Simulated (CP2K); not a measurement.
Runs of CP2K 2026.2 on Al2O3. The typed cell holds 10 atoms: a = 5.068 Å, b = 5.353 Å, c = 4.946 Å, α = 113.55°, β = 111.08°, γ = 61.02°. The cell comes from a database or a generator and needn't be the stable form of this composition.

```tsv
level	cutoff of the non-local correlation (Ry)	gap on the mesh (eV)	pressure (GPa)	largest force (eV/Å)
RPBE	-	3.49	80.7	55.31
vdW-DF2	300	3.45	80.7	54.96
LDA	-	3.11	78.6	(d)
PBEsol	-	(c)	(a)	55.82
TPSS	-	3.55	(b)	55.47
```

Alike in all rows: task atomic charges; potentials or basis POTENTIAL_UZH Al GTH-PBE-q3, O GTH-PBE-q6; DZVP-MOLOPT-PBE-GTH basis; no spin polarisation; cell all atoms moved at random; k mesh 5 × 5 × 5; smearing fermi-dirac 0.05 eV.

Problem. Estimate the missing entries.

Solution. (a) 79.0; (b) 78.3; (c) 3.20; (d) 56.15.

Caveats: the cell as given lies far from equilibrium; the potentials were made for another functional, which shifts forces and pressure; the basis of atomic orbitals isn't converged, which shifts pressures, moduli and gaps; an odd mesh through Γ misses points on the zone boundary, where band edges often lie (some runs).

Runs at the PBE level aren't shown here.

Time and hardware: 5 timed runs behind this (inputs of 10 atoms) took 2.4 to 6 min of wall time each (median 2.5 min), on one thread of Arm Neoverse V1. Launch command: `OMP_NUM_THREADS=1 cp2k.psmp -i al2o3_charges.inp -o al2o3_charges.out`. The hosts were shared with other jobs, which can slow a run.
